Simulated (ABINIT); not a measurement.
# TiSi (Amm2) in ABINIT: single point with LDA

Aim: the single point of TiSi with LDA.

Program: ABINIT 10.8.3 (patched build). These are calculated values, not measurements. Logs are shortened: lines on timing, memory, paths and dates and some standing lists are left out, and cuts for length are marked. The log counts tension as positive stress, the text compression.

## 1. The structure

It takes space group Amm2 (No. 38, orthorhombic). The conventional cell has a = 3.799 Å, b = 3.613 Å, c = 4.279 Å, α = 90.00°, β = 90.00°, γ = 90.00°. Around Ti (site symmetry mm2) lie 8 Si at 2.62 to 2.90 Å and 4 Ti at 2.80 Å. Si (site symmetry mm2) is surrounded by 8 Ti at 2.62 to 2.90 Å and 4 Si at 2.80 Å.

The cell comes from a database or a generator and needn't be the stable form of this composition.

## 2. Single point, LDA

run.abi

```
# Pseudopotentials
pp_dirpath "./"
pseudos "Ti.upf, Si.upf"

# Structure
acell 3*1.0 Angstrom
rprim
     3.7989490000     0.0000000000     0.0000000000
     0.0000000000     1.8066970000     2.1394810000
     0.0000000000    -1.8066970000     2.1394810000
ntypat 2
znucl 22 14
natom 2
typat 1 2
xred
     0.0000000000     0.0448360000     0.0448360000
     0.5000000000     0.5566640000     0.5566640000
chkprim 0
chksymtnons 0
tolsym 1.0e-6

# Plane-wave basis
ecut 35.0

# k points
kptopt 1
ngkpt 5 8 8
nshiftk 1
shiftk 0.0 0.0 0.0

# Exchange and correlation
ixc 7

# Bands and occupations
nband 12
occopt 3
tsmear 0.05 eV

# SCF cycle
nstep 100
tolvrs 1.0e-10

# Output
iomode 3
prtwf 0
prtden 0
prteig 0
prtebands 0
enunit 1
```

Potentials or basis: PseudoDojo NC SR LDA v0.4.1 standard.

On the command line:

```console
$ mpirun --bind-to none -np 4 abinit run.abi > log 2>&1
```

run.abo:

```text
.Version 10.8.3 of ABINIT
 Symmetries : space group Am m 2 (# 38); Bravais oC (1-face-center ortho.)
================================================================================
 Values of the parameters that define the memory need of the present run
     intxc =       0    ionmov =       0      iscf =       7    lmnmax =       6
     lnmax =       6     mgfft =      40  mpssoang =       3    mqgrid =    3001
     natom =       2  nloc_mem =       1    nspden =       1   nspinor =       1
    nsppol =       1      nsym =       4    n1xccc =    2501    ntypat =       2
    occopt =       3   xclevel =       1
       mpw =        1989          nfft =       36000          nkpt =          63
================================================================================
================================================================================

--------------------------------------------------------------------------------
------------- Echo of variables that govern the present computation ------------
--------------------------------------------------------------------------------
 -outvars: echo values of preprocessed input variables --------
            acell      1.8897261259E+00  1.8897261259E+00  1.8897261259E+00 Bohr
              amu      4.78800000E+01  2.80855000E+01
          chkprim           0
      chksymtnons           0
             ecut      3.50000000E+01 Hartree
           enunit           1
                       outvar_i_n : Printing only first  50 k-points.
              ixc           7
                       outvar_i_n : Printing only first  50 k-points.
         kptrlatt        5    0    0      0    8    0      0    0    8
          kptrlen      3.58948659E+01
            natom           2
            nband          12
            ngfft          40      30      30
             nkpt          63
            nstep         100
             nsym           4
           ntypat           2
                       prtocc : prtvol=0, do not print more k-points.
           occopt           3
           prtden           0
        prtebands           0
           prteig           0
            prtwf           0
            rprim      3.7989490000E+00  0.0000000000E+00  0.0000000000E+00
                       0.0000000000E+00  1.8066970000E+00  2.1394810000E+00
                       0.0000000000E+00 -1.8066970000E+00  2.1394810000E+00
          spgroup          38
           tolsym      1.00000000E-06
           tolvrs      1.00000000E-10
           tsmear      1.83746611E-03 Hartree
            typat      1  2
                       outvars : Printing only first  50 k-points.
           xangst      0.0000000000E+00  4.3249019713E-18  1.9185154023E-01
                       1.8994745000E+00  5.7164859302E-17  2.3819441028E+00
            xcart      0.0000000000E+00  8.1728802471E-18  3.6254686787E-01
                       3.5894865881E+00  1.0802592811E-16  4.5012220015E+00
             xred      0.0000000000E+00  4.4836000000E-02  4.4836000000E-02
                       5.0000000000E-01  5.5666400000E-01  5.5666400000E-01
            znucl       22.00000   14.00000

================================================================================

 chkinp: Checking input parameters for consistency.

================================================================================
== DATASET  1 ==================================================================

--- !DatasetInfo
iteration_state: {dtset: 1, }
dimensions: {natom: 2, nkpt: 63, mband: 12, nsppol: 1, nspinor: 1, nspden: 1, mpw: 1989, }
cutoff_energies: {ecut:  35.0, pawecutdg:  -1.0, }
electrons: {nelect:   1.60000000E+01, charge:   0.00000000E+00, occopt:   3.00000000E+00, tsmear:   1.83746611E-03, }
meta: {optdriver: 0, ionmov: 0, optcell: 0, iscf: 7, paral_kgb: 0, }
...

 Exchange-correlation functional for the present dataset will be:
  LDA: Perdew-Wang 92 LSD fit to Ceperley-Alder data - ixc=7
  J.P.Perdew and Y.Wang, PRB 45, 13244 (1992)

 Real(R)+Recip(G) space primitive vectors, cartesian coordinates (Bohr,Bohr^-1):
 R(1)=  7.1789732  0.0000000  0.0000000  G(1)=  0.1392957  0.0000000  0.0000000
 R(2)=  0.0000000  3.4141625  4.0430331  G(2)=  0.0000000  0.1464488  0.1236695
 R(3)=  0.0000000 -3.4141625  4.0430331  G(3)=  0.0000000 -0.1464488  0.1236695
 Unit cell volume ucvol=  1.9819095E+02 bohr^3
 Angles (23,13,12)=  8.03592231E+01  9.00000000E+01  9.00000000E+01 degrees

 getcut: wavevector=  0.0000  0.0000  0.0000  ngfft=  40  30  30
         ecut(hartree)=     35.000   => boxcut(ratio)=   2.09218

--- Pseudopotential description ------------------------------------------------
- pspini: atom type   1  psp file is ./Ti.upf
12 -1012 2 -1 1568                            pspcod,pspxc,lmax,lloc,mmax
     nproj     2     2     2

- pspini: atom type   2  psp file is ./Si.upf
12 -1012 2 -1 1510                            pspcod,pspxc,lmax,lloc,mmax
     nproj     2     2     2

   3.44218747E+02                                ecore*ucvol(ha*bohr**3)
--------------------------------------------------------------------------------

================================================================================

--- !BeginCycle
iteration_state: {dtset: 1, }
solver: {iscf: 7, nstep: 100, nline: 4, wfoptalg: 0, }
tolerances: {tolvrs: 1.00E-10, }
...

     iter   Etot(hartree)      deltaE(h)  residm     vres2
 ETOT  1  -63.579794531367    -6.358E+01 1.198E-01 4.560E+01
 ETOT  2  -63.578288730412     1.506E-03 1.803E-01 3.405E+02
 ETOT  3  -63.648848519701    -7.056E-02 1.462E-02 1.628E+01
 ETOT  4  -63.652434571114    -3.586E-03 9.456E-03 3.087E-02
 ETOT  5  -63.652458157235    -2.359E-05 8.854E-03 1.734E-03
 ETOT  6  -63.652459416781    -1.260E-06 3.399E-03 7.404E-04
 ETOT  7  -63.652459691093    -2.743E-07 3.650E-03 5.079E-05
 ETOT  8  -63.652459722362    -3.127E-08 4.279E-03 1.738E-06
 ETOT  9  -63.652459727215    -4.853E-09 2.998E-03 1.303E-07
 ETOT 10  -63.652459728342    -1.127E-09 2.503E-03 8.822E-09
 ETOT 11  -63.652459728629    -2.874E-10 1.120E-03 8.116E-10
 ETOT 12  -63.652459728707    -7.778E-11 1.016E-03 8.468E-11

 At SCF step   12       vres2   =  8.47E-11 < tolvrs=  1.00E-10 =>converged.

 Cartesian components of stress tensor (hartree/bohr^3)
  sigma(1 1)=  2.90086905E-04  sigma(3 2)=  0.00000000E+00
  sigma(2 2)=  2.47061191E-04  sigma(3 1)=  0.00000000E+00
  sigma(3 3)=  3.36242449E-04  sigma(2 1)=  0.00000000E+00

--- !ResultsGS
iteration_state: {dtset: 1, }
comment   : Summary of ground state results
lattice_vectors:
- [  7.1789732,   0.0000000,   0.0000000, ]
- [  0.0000000,   3.4141625,   4.0430331, ]
- [  0.0000000,  -3.4141625,   4.0430331, ]
lattice_lengths: [   7.17897,    5.29175,    5.29175, ]
lattice_angles: [ 80.359,  90.000,  90.000, ] # degrees, (23, 13, 12)
lattice_volume:   1.9819095E+02
convergence: {deltae: -7.778E-11, res2:  8.468E-11, residm:  1.016E-03, diffor: null, }
etotal    :  -6.36524597E+01
entropy   :   0.00000000E+00
fermie    :   3.70107056E-01
cartesian_stress_tensor: # hartree/bohr^3
- [  2.90086905E-04,   0.00000000E+00,   0.00000000E+00, ]
- [  0.00000000E+00,   2.47061191E-04,   0.00000000E+00, ]
- [  0.00000000E+00,   0.00000000E+00,   3.36242449E-04, ]
pressure_GPa:  -8.5653E+00
xred      :
- [  0.0000E+00,   4.4836E-02,   4.4836E-02, Ti]
- [  5.0000E-01,   5.5666E-01,   5.5666E-01, Si]
cartesian_forces: # hartree/bohr
- [ -0.00000000E+00,   1.63683671E-20,   6.23060350E-04, ]
- [ -0.00000000E+00,  -1.63683671E-20,  -6.23060350E-04, ]
force_length_stats: {min:   6.23060350E-04, max:   6.23060350E-04, mean:   6.23060350E-04, }
...

 Integrated electronic density in atomic spheres:
 ------------------------------------------------
 Atom  Sphere_radius  Integrated_density
    1        2.00000          9.60137821
    2        2.00000          1.75750464
================================================================================

 ----iterations are completed or convergence reached----

 Mean square residual over all n,k,spin=   47.159E-07; max=  10.156E-04
 reduced coordinates (array xred) for    2 atoms
       0.000000000000      0.044836000000      0.044836000000
       0.500000000000      0.556664000000      0.556664000000
 rms dE/dt=  2.0568E-03; max dE/dt=  2.5192E-03; dE/dt below (all hartree)
    1       0.000000000000     -0.002518884195     -0.002518884195
    2       0.000000000000      0.002519223092      0.002519223092

 cartesian coordinates (angstrom) at end:
    1      0.00000000000000     0.00000000000000     0.19185154023200
    2      1.89947450000000     0.00000000000000     2.38194410276800

 cartesian forces (hartree/bohr) at end:
    1     -0.00000000000000     0.00000000000000     0.00062306034976
    2     -0.00000000000000    -0.00000000000000    -0.00062306034976
 frms,max,avg= 3.5972406E-04 6.2306035E-04   0.000E+00  0.000E+00 -4.191E-08 h/b

 cartesian forces (eV/Angstrom) at end:
    1     -0.00000000000000     0.00000000000000     0.03203905136875
    2     -0.00000000000000    -0.00000000000000    -0.03203905136875
 frms,max,avg= 1.8497755E-02 3.2039051E-02   0.000E+00  0.000E+00 -2.155E-06 e/A
 length scales=  1.889726125908  1.889726125908  1.889726125908 bohr
              =  1.000000000000  1.000000000000  1.000000000000 angstroms
 Fermi (or HOMO) energy (eV) =  10.07113   Average Vxc (eV)= -11.85990
 Eigenvalues (   eV  ) for nkpt=  63  k points:
 kpt#   1, nband= 12, wtk=  0.00313, kpt=  0.0000  0.0000  0.0000 (reduced coord)
 -46.04775  -22.76549  -22.35227  -22.26879   -1.52773    7.71499    8.52945    9.00480
  11.69243   12.36562   12.83077   15.17123
 prteigrs : prtvol=0 or 1, do not print more k-points.

--- !EnergyTerms
iteration_state     : {dtset: 1, }
comment             : Components of total free energy in Hartree
kinetic             :  2.52388070737982E+01
hartree             :  1.50005123659487E+01
xc                  : -1.02667710873928E+01
Ewald energy        : -4.49942790689874E+01
psp_core            :  1.73680355960036E+00
local_psp           : -5.12656751527704E+01
non_local_psp       :  8.98620363348828E-01
internal            : -6.36519819464544E+01
'-kT*entropy'       : -4.77782252683133E-04
total_energy        : -6.36524597287071E+01
total_energy_eV     : -1.73207166718460E+03
band_energy         : -6.54803313136519E+00
...

 Cartesian components of stress tensor (hartree/bohr^3)
  sigma(1 1)=  2.90086905E-04  sigma(3 2)=  0.00000000E+00
  sigma(2 2)=  2.47061191E-04  sigma(3 1)=  0.00000000E+00
  sigma(3 3)=  3.36242449E-04  sigma(2 1)=  0.00000000E+00

-Cartesian components of stress tensor (GPa)         [Pressure= -8.5653E+00 GPa]
- sigma(1 1)=  8.53465140E+00  sigma(3 2)=  0.00000000E+00
- sigma(2 2)=  7.26879119E+00  sigma(3 1)=  0.00000000E+00
- sigma(3 3)=  9.89259440E+00  sigma(2 1)=  0.00000000E+00

== END DATASET(S) ==============================================================
================================================================================

 -outvars: echo values of variables after computation  --------
            acell      1.8897261259E+00  1.8897261259E+00  1.8897261259E+00 Bohr
           etotal     -6.3652459729E+01
            fcart     -0.0000000000E+00  1.6368367149E-20  6.2306034976E-04
                      -0.0000000000E+00 -1.6368367149E-20 -6.2306034976E-04
            rprim      3.7989490000E+00  0.0000000000E+00  0.0000000000E+00
                       0.0000000000E+00  1.8066970000E+00  2.1394810000E+00
                       0.0000000000E+00 -1.8066970000E+00  2.1394810000E+00
           strten      2.9008690486E-04  2.4706119102E-04  3.3624244939E-04
                       0.0000000000E+00  0.0000000000E+00  0.0000000000E+00
           xangst      0.0000000000E+00  4.3249019713E-18  1.9185154023E-01
                       1.8994745000E+00  5.7164859302E-17  2.3819441028E+00
             xred      0.0000000000E+00  4.4836000000E-02  4.4836000000E-02
                       5.0000000000E-01  5.5666400000E-01  5.5666400000E-01
 Calculation completed.
```

Wall time 11 s (4 MPI ranks of Arm Neoverse V2, shared host); peak memory 0.24 GiB.

Results:

| Property | Result |
| --- | --- |
| Free energy | -1732.0717 eV |
| Largest force | 0.032 eV/Å |
| Band gap on the k mesh | none (metal or under the smearing width) |
| Valence electrons inside the program's atomic spheres | Ti 9.60; Si 1.76 |

Forces on the atoms (eV/Å):
```
Ti   0.000  0.000  0.032
Si   0.000  0.000 -0.032
```

Caveat: the cutoff is too short for stress, so the log's stress isn't used.
